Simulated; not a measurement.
Single points with r2SCAN, PAW, spin-restricted, at the geometries given.

Problem. Which of them gave these results: no gap, pressure 2.3 GPa, largest force 0.00 eV/Å, largest positive Bader charge +0.34 e?
A.
AgCNO (500 eV, 5×4×7 mesh on the cell that ran, as a rule the primitive one, gaussian 0.0224 eV)
```
N Ag O C
1.0
     5.51116    0.00000    0.00000
     0.00000    6.41643    0.00000
     0.00000    0.00000    3.43982
N Ag O C
2 2 2 2
Direct
  0.78650 0.25000 0.22110
  0.21350 0.75000 0.77890
  0.00000 0.00000 0.00000
  0.00000 0.50000 0.00000
  0.37720 0.25000 0.44150
  0.62280 0.75000 0.55850
  0.57920 0.25000 0.32590
  0.42080 0.75000 0.67410
```
B.
PIr2 (500 eV, 11×11×11 mesh on the cell that ran, as a rule the primitive one, fermi-dirac 0.1 eV)
```cif
data_structure
_symmetry_space_group_name_H-M 'Fm-3m'
_symmetry_Int_Tables_number 225
_cell_length_a 5.5345
_cell_length_b 5.5345
_cell_length_c 5.5345
_cell_angle_alpha 90.000
_cell_angle_beta 90.000
_cell_angle_gamma 90.000
_cell_volume 169.53
loop_
_atom_site_label
_atom_site_type_symbol
_atom_site_symmetry_multiplicity
_atom_site_Wyckoff_symbol
_atom_site_fract_x
_atom_site_fract_y
_atom_site_fract_z
_atom_site_occupancy
P1 P 4 a 0.00000 0.00000 0.00000 1
Ir1 Ir 8 c 0.25000 0.75000 0.75000 1
```
C.
Cs2BiAu (500 eV, 4×4×4 mesh on the cell that ran, as a rule the primitive one, fermi-dirac 0.1 eV)
```cif
data_structure
_symmetry_space_group_name_H-M 'C222_1'
_symmetry_Int_Tables_number 20
_cell_length_a 8.6491
_cell_length_b 10.8991
_cell_length_c 6.5332
_cell_angle_alpha 90.000
_cell_angle_beta 90.000
_cell_angle_gamma 90.000
_cell_volume 615.87
loop_
_atom_site_label
_atom_site_type_symbol
_atom_site_symmetry_multiplicity
_atom_site_Wyckoff_symbol
_atom_site_fract_x
_atom_site_fract_y
_atom_site_fract_z
_atom_site_occupancy
Bi1 Bi 4 a 0.73020 0.50000 0.50000 1
Au1 Au 4 b 0.00000 0.49600 0.75000 1
Cs1 Cs 8 c 0.85100 0.82700 0.48700 1
```

Solution. B. The others gave AgCNO: gap 3.26 eV, 0.2 GPa; Cs2BiAu: gap 1.20 eV, 1.5 GPa.

Origins: AgCNO, a database entry at a rescaled volume; PIr2, a database entry at a rescaled volume; Cs2BiAu, a known structure type with other elements, at an estimated volume. Caveats for one or more cells: no spin-orbit coupling, which can shift this gap by tenths of an eV.

Time and hardware: 3 timed runs behind this (inputs of 3 to 8 atoms) needed 33 s to 4.6 min of wall time each, on one thread (processor not recorded). The program was a development build.
